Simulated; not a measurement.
Runs of the program on TiNi. Symmetry: Pm-3m, No. 221, cubic system. The conventional cell has a = 2.988 Å, b = 2.988 Å, c = 2.988 Å, α = 90.00°, β = 90.00°, γ = 90.00°. Ni (site symmetry m-3m) is surrounded by 8 Ti at 2.59 Å. Ti (site symmetry m-3m) is surrounded by 8 Ni at 2.59 Å. The cell comes from a database or a generator and needn't be the stable form of this composition.

| task | level | cell | cutoff (eV) | smearing | gap on the mesh (eV) | pressure (GPa) | moment (μB) | relaxed volume (Å³/atom) |
| --- | --- | --- | --- | --- | --- | --- | --- | --- |
| relaxation of cell and atoms | LDA | relaxed | - | fermi-dirac 0.05 eV | - | 0.0 | 0.00 | 12.67 |
| relaxation of cell and atoms | BLYP+D3(BJ) | relaxed | - | fermi-dirac 0.05 eV | - | 0.0 | 0.00 | (a) |
| single point | PBE | as given | 280 | gaussian 0.02 eV | none | 3.8 | 0.35 | - |
| single point | PBE | as given | 280 | gaussian 0.023 eV | none | 3.8 | 0.35 | - |
| single point | PBE | as given | 280 | gaussian 0.016 eV | none | 3.8 | 0.35 | - |

Alike in all rows: potentials or basis all-electron LAPW, scalar-relativistic; spin collinear, ferromagnetic start; k mesh 9 × 9 × 9; basis error allowed 0.001 eV/atom.

**Question.** Estimate the missing entries.

**Answer.** (a) 12.78.

Caveats: the starting moments weren't kept (some runs).

A gap of «none» marks a metal or a gap under the smearing width.

The runs don't all hold the same shells in valence.

Wall time of the runs with 2 atoms in the input: PBE single point (3 runs), 8.9 to 11 s each; LDA cell relaxation, 20 s; BLYP+D3(BJ) cell relaxation, 27 s. They ran on 2 threads of Arm Neoverse V1 or Arm Neoverse V2. The times give a sense of scale, and aren't a controlled comparison. The hosts were shared with other jobs. The program was a development build.
